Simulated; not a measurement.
The cell is AlGaAs2 (R3m) from a database structure; cell and atoms were relaxed with r2SCAN. Around Al lie 4 As at 2.45–2.46 Å; around Ga lie 4 As at 2.46 Å; around As lie 1 Al at 2.46 Å and 3 Ga at 2.46 Å; around As lie 3 Al at 2.45 Å and 1 Ga at 2.46 Å.

Space group R3m:H (No. 160). a = 4.013 Å, b = 4.013 Å, c = 19.639 Å, α = 90.00°, β = 90.00°, γ = 120.00°
```tsv
atom	site	symmetry	x	y	z
Al	3a	3m	0.0000	0.0000	0.0003
Ga	3a	3m	0.3333	0.6667	0.1665
As	3a	3m	0.6667	0.3333	0.2085
As	3a	3m	0.3333	0.6667	0.0414
```

The questions ask for values computed with an electronic-structure code on this geometry. No magnetic order and no zero-point or thermal motion.

**Question.** Is there a gap with LDA, and of what kind?

**Answer.** LDA gives a direct gap of 0.68 eV at Γ.

**Question.** How does the gap change from LDA to PBE (8×8×8)?

**Answer.** The PBE gap is direct at Γ: 0.88 eV. The gap differs by +0.20 eV from LDA's.

**Question.** What does PBE+SOC give for the gap (8×8×8 mesh)?

**Answer.** With PBE+SOC the gap is 0.78 eV and direct, at Γ. Spin-orbit coupling itself accounts for -0.10 eV. The gap differs by +0.10 eV from LDA's.

**Question.** How does the gap change from LDA to r2SCAN (8×8×8)?

**Answer.** The r2SCAN gap is direct at Γ: 1.34 eV. The gap differs by +0.66 eV from LDA's.

**Question.** Roughly how does the cost of the PBE+SOC run (8×8×8) compare with r2SCAN's (8×8×8)?

**Answer.** About 1.9 times as much (80 core-seconds against 40 core-seconds, on 2 threads of Arm Neoverse V2 (shared host)).

**Question.** What do these levels agree on?

**Answer.** Spin-orbit coupling moves the least or the direct gap by up to 0.10 eV, so it has to be included where a tenth of an eV counts. Among these functionals the gap stays direct.

Only the levels marked +SOC include spin-orbit coupling.
